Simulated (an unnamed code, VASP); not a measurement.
This is a calculation of HfC for the unnamed code.

File input.yaml:

```yaml
crystal:
  lattice:
    - [0.0, 2.309395503, 2.309395503]
    - [2.309395503, 0.0, 2.309395503]
    - [2.309395503, 2.309395503, 0.0]
  atoms:
    - { symbol: Hf, position: [0.5, 0.5, 0.5] }
    - { symbol: C, position: [0.0, 0.0, 0.0] }
hamiltonian:
  xc: r2scan
  pseudopotentials: { kind: paw }
kpoints:
  mp_grid: { grid: [10, 10, 10] }
scf:
  occupations: { method: fermi_dirac, width: 0.05 }
output:
  forces: true
  stress: true
  eigenvalues: true
```

Potentials or basis: unnamed-code PAW.

Launch:

```console
$ dft run input.yaml --threads 2 --pin off --max-ram 5632MiB --backend cpu --events-out ev --progress --plain --runs-dir out
```

Task: Set up the same calculation for VASP 6.6.1. Potentials there: VASP PAW PBE potentials, release 64 (Hf_pv, C).

Result: As run (the cutoff follows the program's own potentials):

File POSCAR:

```
HfC
1.0
    0.0000000000      2.3093955030      2.3093955030
    2.3093955030      0.0000000000      2.3093955030
    2.3093955030      2.3093955030      0.0000000000
Hf C
1 1
Direct
    0.5000000000      0.5000000000      0.5000000000
    0.0000000000      0.0000000000      0.0000000000
```

INCAR.step1

```
SYSTEM = HfC
  ALGO = Normal
  EDIFF = 1E-4
  ENCUT = 520
  GGA = PE
  ISMEAR = -1
  LASPH = .TRUE.
  LCHARG = .FALSE.
  LREAL = .FALSE.
  LWAVE = .TRUE.
  NBANDS = 14
  NELM = 80
  PREC = Accurate
  SIGMA = 0.05
```

The input INCAR.step2:

```
SYSTEM = HfC
  ALGO = Normal
  EDIFF = 1E-7
  ENCUT = 520
  ISIF = 2
  ISMEAR = -1
  ISTART = 1
  LASPH = .TRUE.
  LCHARG = .FALSE.
  LMIXTAU = .TRUE.
  LREAL = .FALSE.
  LWAVE = .FALSE.
  METAGGA = R2SCAN
  NBANDS = 14
  NELM = 80
  PREC = Accurate
  SIGMA = 0.05
```

The input KPOINTS:

```
k-points
0
G
  10 10 10
  0 0 0
```

Potentials or basis: VASP PAW PBE potentials, release 64 (Hf_pv, C).

The run is started by

```sh
$ cat potpaw_PBE.64/Hf_pv/POTCAR potpaw_PBE.64/C/POTCAR > POTCAR
$ cp INCAR.step1 INCAR
$ mpirun -np 1 vasp_std > vasp.out
$ cp INCAR.step2 INCAR
$ mpirun -np 1 vasp_std > vasp.out
```

Both were run:

|  | VASP | unnamed code | unnamed code less VASP |
| --- | --- | --- | --- |
| gap on the k mesh at the Fermi level (eV) | none | none | - |
| pressure (GPa) | 2.6 | 3.6 | +1.01 |

A gap of «none» marks a metal or a gap that the smearing closes. The two sets of potentials don't hold the same shells in valence.

Caveats: the PAW data sets were made with another functional, which shifts forces and pressure a little (VASP); the PAW data sets come from PBE, with cores solved anew for the run's functional, which leaves a small shift of forces and pressure (unnamed code). Spin-orbit coupling is left out, which matters for the levels of Hf.

Time and hardware:

- unnamed code: 2 s of wall time on 2 threads of an Arm Neoverse V1, started by `dft run input.yaml --threads 2 --pin off --max-ram 5632MiB --backend cpu --events-out ev --progress --plain --runs-dir out`.

Each run was timed once on a host shared with other jobs, which can slow it. A time includes anything else that the run computed. The unnamed code was a development build.
